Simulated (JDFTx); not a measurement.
CaF2 (Fluorite):

```
CELL_PARAMETERS angstrom
0.00000 2.73100 2.73100
2.73100 0.00000 2.73100
2.73100 2.73100 0.00000
ATOMIC_POSITIONS crystal
Ca 0.00000 0.00000 0.00000
F 0.75000 0.75000 0.75000
F 0.25000 0.25000 0.25000
```

- Program: JDFTx 1.7.0 (patched build)
- Task: single point
- Functional: PBE
- Potentials or basis: PseudoDojo-SR-PBE-0.5-standard
- Cutoff: 1143 eV
- Density cutoff: 9143 eV
- k mesh: 8 × 8 × 8
- Occupations: fermi-dirac, width 0.05 eV
- Spin: no spin polarisation

On this cell: pressure 1.8 GPa; largest force zero by symmetry; band gap on the k mesh 7.33 eV, indirect (least direct gap 7.58 eV).

The same run follows on a disturbed copy (atoms moved at random, drawn with an rms of 0.05 Å):

```
CELL_PARAMETERS angstrom
0.00000 2.73100 2.73100
2.73100 0.00000 2.73100
2.73100 2.73100 0.00000
ATOMIC_POSITIONS crystal
Ca 0.01836 0.99261 0.98939
F 0.74299 0.75433 0.75807
F 0.25247 0.23975 0.24184
```

What does the disturbed cell give?

The energy moves by +7.8 meV/atom; pressure 2.2 GPa; largest force 0.401 eV/Å; band gap on the k mesh 7.30 eV, indirect (least direct gap 7.56 eV).

Forces in eV/Å, atoms in the order of the input:
```
Ca   0.166 -0.151 -0.209
F   -0.395  0.025  0.063
F    0.229  0.126  0.146
```

Stress tensor (GPa, compression positive):
```
2.31 0.04 0.04
0.04 2.14 0.92
0.04 0.92 2.11
```

Caveats: the empty levels aren't tightly converged (some runs).

A k mesh can miss the band edges.

Cost: of two timed runs behind this (PBE single point; inputs of 3 atoms), the shorter took 2.3 min of wall time and the longer 18 min, on one thread of Arm Neoverse V2. Launch command: `jdftx -c 1 -i CaF2.in -o CaF2.out`. The hosts were shared with other jobs, which can slow a run.
